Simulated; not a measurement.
# ThAs: a relaxation

Wanted: a converged relaxation for ThAs, and a check of what comes out. The structure is shown as the input types it.

Computed with an electronic-structure code (DFT, PBEsol, PAW with the program's default frozen-core files, scalar-relativistic; relaxation of atoms, unless a step's input says otherwise).

## (1) The starting structure

It takes space group Fm-3m (No. 225, cubic). Conventional cell: a = 5.972 Å, b = 5.972 Å, c = 5.972 Å, α = 90.00°, β = 90.00°, γ = 90.00°. Th (site symmetry m-3m) is surrounded by 6 As at 2.99 Å. As (site symmetry m-3m) has 6 Th at 2.99 Å as nearest neighbours.

As a file:

```
CELL_PARAMETERS angstrom
0.00000 2.98600 2.98600
2.98600 0.00000 2.98600
2.98600 2.98600 0.00000
ATOMIC_POSITIONS crystal
Th 0.00000 0.00000 0.00000
As 0.50000 0.50000 0.50000
```

## (2) Running it

Contents of input.yaml:

```yaml
crystal:
  lattice:
    - [0.0, 2.986, 2.986]
    - [2.986, 0.0, 2.986]
    - [2.986, 2.986, 0.0]
  atoms:
    - { symbol: Th, position: [0.0, 0.0, 0.0] }
    - { symbol: As, position: [0.5, 0.5, 0.5] }
kpoints:
  mp_grid: { grid: [14, 14, 14] }
scf:
  occupations: { method: fermi_dirac, width: 0.1 }
  mixing: { algorithm: anderson, beta: 0.001, ndim: 1 }
  max_iter: 60
hamiltonian:
  xc: pbesol
  pseudopotentials: { kind: paw }
relax:
  f_tol: 0.002
  max_steps: 80
output:
  forces: true
  stress: true
```

Command:

```sh
$ dft run input.yaml --threads 1 --pin off --max-ram 2048MiB --backend cpu --events-out ev --progress --plain --runs-dir out
```

The log of the run, cut to the lines that bear on the results:

```text
Warning: output.stress: scf.convergence.dr2_threshold = 1e-7 eV (the SCF's general default) is looser than the 2e-10 eV advised for a printed stress (1e-10 eV for each atom of the cell: 2). What an SCF threshold leaves in a stress goes as its square root, and in the free energy as the [...]
Pseudopotentials: kind: paw
Pseudopotential: Th, paw, valence charge 12, recommended cutoff 420 eV (normal), Th.paw
Pseudopotential: As, paw, valence charge 15, recommended cutoff 420 eV (normal), As.paw
Functional definition: PBEsol
[...]
Crystal: 2 atoms, lattice volume = 53.248 Å³
Basis set: ecut = 420 eV, 1037 PW (Γ), exchange–correlation on 60×60×60 points (8 copies of the dense FFT grid, shifted against one another)
Bands: 18, of which v1, the nominal top of the filled ones, is band 14 counted from 1 (13 counted from 0)
Symmetry: 48 space group operations
Space group: Fm-3m (ITA 225), of the structure as read, at distance tolerance 3.8e-5 Å
k-points: 104 of 2744
[...]
SCF iter   1: F=—  HF=-17871.943886 eV  |F-HF|=—  |Δ(HF+E_count)|=         —  Δρ=1.72e-3  dr2=1.70e-3  ethr=1.77e-3  ⟨swp⟩=4.2  Hψ=7483  notcnv=0
[...]
iteration 32: the SCF's residuals had fallen too slowly under its mixing. It goes on by minimising its free energy, and can end on another state than longer mixing would; under `scf.algorithm: density_mixing` no SCF does so, but by `scf.convergence.dm_fallback`
[...]
SCF iter  37: F=-17871.943560 eV  HF=-17871.943560 eV  |F-HF|=2.07e-8  |Δ(HF+E_count)|=  7.28e-12  Δρ=4.47e-6  dr2=2.30e-8  ethr=8.50e-11  ⟨swp⟩=3.0  Hψ=7586  notcnv=0
[...]
relax step   1: F+E_penalty+E_count = -17871.94355980 eV  Δ(F+E_penalty+E_count) = +0.000e0 eV  max|allowed force component| = 4.207e-30 eV/Å  Δτ_max = 0.0000 Å  (37 SCF iters, accepted)
NSCF: frozen V_eff on 104 k-points
[...]
SCF converged after 37 iterations
Free energy (F): -17871.943560 eV
[...]
E sigma→0 (E₀):  -17871.922682 eV
Entropy (-TS):   -0.041755 eV (-20.877 meV/atom)
Fermi energy:    13.754684 eV
[...]
--- Forces (eV/Å), atoms counted from 1 ---
  atom   1  Th    -0.00000000     0.00000000    -0.00000000
  atom   2  As     0.00000000    -0.00000000    -0.00000000
[...]
--- Stress (GPa, compression-positive) ---
       -1.394246      -0.000000       0.000000
        0.000000      -1.394246      -0.000000
       -0.000000      -0.000000      -1.394246
  P = ⅓ Tr σ = -1.3942 GPa (-13.942 kbar)
--- Band table (eV; the first three rows and the last of 104) ---
  k-point 0: bands = ["-26.0533", "-21.3985", "-21.3985", "-21.3789", "-21.3789", "-21.3789", "-3.7611", "-3.7611", "-3.7611", "2.1369", "12.2145", "12.2145", "12.2145", "13.9021", "13.9021", "13.9021", "14.8497", "15.0783"]
[...]
--- Relaxed structure (1 steps of the walk, 1 accepted, 0 SCFs on fresh bases) ---
  F+E_penalty+E_count = -17871.94355980 eV   max|allowed force component| = 4.207e-30 eV/Å
  atoms:
    - { symbol: Th, position: [0.0, 0.0, 0.0] }
    - { symbol: As, position: [0.5, 0.5, 0.5] }
```

Caution: the run may have ended on a state that is not the lowest.

Wall time 32 s (1 thread of Arm Neoverse V2, shared host); peak memory 0.53 GiB.

## (3) Checking the result

The program finished normally, with warnings (minimisation begun, stress scf threshold loose). Its log warns: «output.stress: scf.convergence.dr2_threshold = 1e-7 eV (the SCF's general default) is looser than the 2e-10 eV advised for a printed stress (1e-10 eV for each atom of the ...»

Look at the input: scf.mixing.algorithm is anderson; scf.mixing.beta is 0.001; scf.mixing.ndim is 1. The risk: mixing too weak. The program gave up mixing and finished by direct minimisation, so the setting itself did not converge. Several mixing settings were changed at once, so this run can't tell how much each is to blame.

Run again and compare: delete scf.mixing.algorithm, scf.mixing.beta and scf.mixing.ndim (the default then holds).

## (4) A check with that setting changed

Other changes include scf.max_iter, output requests.

input.yaml: that of step 2 with these lines changed.

```diff
@@ -12,4 +12,2 @@
   occupations: { method: fermi_dirac, width: 0.1 }
-  mixing: { algorithm: anderson, beta: 0.001, ndim: 1 }
-  max_iter: 60
 hamiltonian:
@@ -23 +21,5 @@
   stress: true
+  write_density: true
+  write_potential: true
+  elf: true
+  volumetric_format: npy
```

Command:

```sh
$ dft run input.yaml --threads 1 --pin off --max-ram 2048MiB --backend cpu --events-out ev --progress --plain --runs-dir out
```

From the output:

```text
[...]
Basis set: ecut = 420 eV, 1037 PW (Γ), exchange–correlation on 60×60×60 points (8 copies of the dense FFT grid, shifted against one another)
[...]
k-points: 104 of 2744
[...]
SCF iter   1: F=—  HF=-17871.943886 eV  |F-HF|=—  |Δ(HF+E_count)|=         —  Δρ=1.72e-3  dr2=1.70e-3  ethr=1.77e-3  ⟨swp⟩=4.2  Hψ=7483  notcnv=0
preconditioner: auto → Kerker (q_TF=auto, 2.436 Å⁻¹)  [metal: Δε(μ)=0.009 eV  Ē_g=11.232 eV  σ=0.100 eV  W_gap=0.02  n_scr=14 (ndim 8)  ℏωp=19.7 eV  f_vac=0.000  D(μ)=1.30/eV (n_scr^D=8)]
SCF iter   2: F=—  HF=-17871.943544 eV  |F-HF|=—  |Δ(HF+E_count)|=   3.41e-4  Δρ=9.31e-4  dr2=3.53e-4  ethr=6.28e-6  ⟨swp⟩=2.1  Hψ=4145  notcnv=0
[...]
SCF iter   5: F=—  HF=-17871.943560 eV  |F-HF|=—  |Δ(HF+E_count)|=   4.09e-7  Δρ=2.15e-5  dr2=2.35e-7  ethr=8.80e-9  ⟨swp⟩=2.0  Hψ=3192  notcnv=0
SCF iter   6: F=-17871.943560 eV  HF=-17871.943560 eV  |F-HF|=3.55e-9  |Δ(HF+E_count)|=   2.30e-7  Δρ=8.47e-6  dr2=3.99e-8  ethr=3.70e-10  ⟨swp⟩=8.9  Hψ=12095  notcnv=0
[...]
relax step   1: F+E_penalty+E_count = -17871.94355981 eV  Δ(F+E_penalty+E_count) = +0.000e0 eV  max|allowed force component| = 2.827e-30 eV/Å  Δτ_max = 0.0000 Å  (6 SCF iters, accepted)
[...]
SCF converged after 6 iterations
Free energy (F): -17871.943560 eV
[...]
E sigma→0 (E₀):  -17871.922683 eV
[...]
Fermi energy:    13.754749 eV
[...]
  P = ⅓ Tr σ = -1.3941 GPa (-13.941 kbar)
[...]
--- Relaxed structure (1 steps of the walk, 1 accepted, 0 SCFs on fresh bases) ---
[...]
```

It took 7.5 s on 1 thread of Arm Neoverse V2, shared host; peak memory 0.41 GiB.

The maps below are laid out on this run's own conventional cell (a, b, c = 5.972, 5.972, 5.972 Å).

Density in a lattice plane of the grid's cell (edges 5.97 and 5.97 Å, at 0.000 of the third edge), which holds Th and As.

Ten even steps from '0' (0.09 e/Å³) to '9' (33.88 e/Å³):
```
000000000013531000000000
000000000000100000000000
000000000000000000000000
000000000000000000000000
000000000000000000000000
000000000000000000000000
000000000000000000000000
100000000000000000000000
531000000000000000000013
962000000000000000000026
531000000000000000000013
100000000000000000000000
000000000000000000000000
000000000000000000000000
000000000000000000000000
000000000000000000000000
000000000000000000000000
000000000000100000000000
000000000013531000000000
000000000026962000000000
```
Columns run along the first of these edges and rows up along the second, over one cell in 24 and 20 even steps from the bottom left corner. Atoms in the plane (fractional): Th at (0.00, 0.00), Th at (0.50, 0.50), As at (0.00, 0.50), As at (0.50, 0.00).

ELF in the same plane.

Values, 12 rows by 12 columns:
```
0.41 0.77 0.57 0.24 0.66 0.58 0.37 0.58 0.66 0.24 0.57 0.77
0.69 0.57 0.20 0.19 0.58 0.66 0.66 0.66 0.58 0.19 0.20 0.57
0.27 0.24 0.19 0.16 0.19 0.24 0.27 0.24 0.19 0.16 0.19 0.24
0.66 0.66 0.58 0.19 0.20 0.57 0.69 0.57 0.20 0.19 0.58 0.66
0.37 0.58 0.66 0.24 0.57 0.77 0.41 0.77 0.57 0.24 0.66 0.58
0.30 0.37 0.66 0.27 0.69 0.41 0.03 0.41 0.69 0.27 0.66 0.37
0.37 0.58 0.66 0.24 0.57 0.77 0.41 0.77 0.57 0.24 0.66 0.58
0.66 0.66 0.58 0.19 0.20 0.57 0.69 0.57 0.20 0.19 0.58 0.66
0.27 0.24 0.19 0.16 0.19 0.24 0.27 0.24 0.19 0.16 0.19 0.24
0.69 0.57 0.20 0.19 0.58 0.66 0.66 0.66 0.58 0.19 0.20 0.57
0.41 0.77 0.57 0.24 0.66 0.58 0.37 0.58 0.66 0.24 0.57 0.77
0.03 0.41 0.69 0.27 0.66 0.37 0.30 0.37 0.66 0.27 0.69 0.41
```
Columns run along the first of these edges and rows up along the second, over one cell in 12 and 12 even steps from the bottom left corner. Atoms in the plane (fractional): Th at (0.00, 0.00), Th at (0.50, 0.50), As at (0.00, 0.50), As at (0.50, 0.00).

Both are smooth fields of the valence electrons: close to the nuclei they are not physical.

Outside the cores ELF peaks at 0.70 beside As, off the lines to its neighbours, 1.2 Å from As.

| run | ending | energy change | pressure (GPa) | gap (eV) | force (eV/Å) | cycles | time |
| --- | --- | --- | --- | --- | --- | --- | --- |
| first try | converged | 0.0 meV/atom | -1.4 | 0.00 | 0.00 | 37 | 32 s |
| second try | converged | 0 | -1.4 | 0.00 | 0.00 | 6 | 7.5 s |

## (5) Results

| quantity | value |
| --- | --- |
| first try | converged |
| setting under test | mixing.algorithm anderson, mixing.beta 0.001, mixing.ndim 1 |
| second try | converged |
| energy (zero set by the potentials) | -17871.9436 eV |
| pressure | -1.39 GPa |
| gap on the mesh | none (metal on this mesh) |
| largest force | 0.000 eV/Å |

Both runs end at the same energy: the doubtful setting did not spoil the result here, but it cost 37 cycles against 6. Symmetry fixes the atoms and the cell is held, so no setting can move this relaxation. 
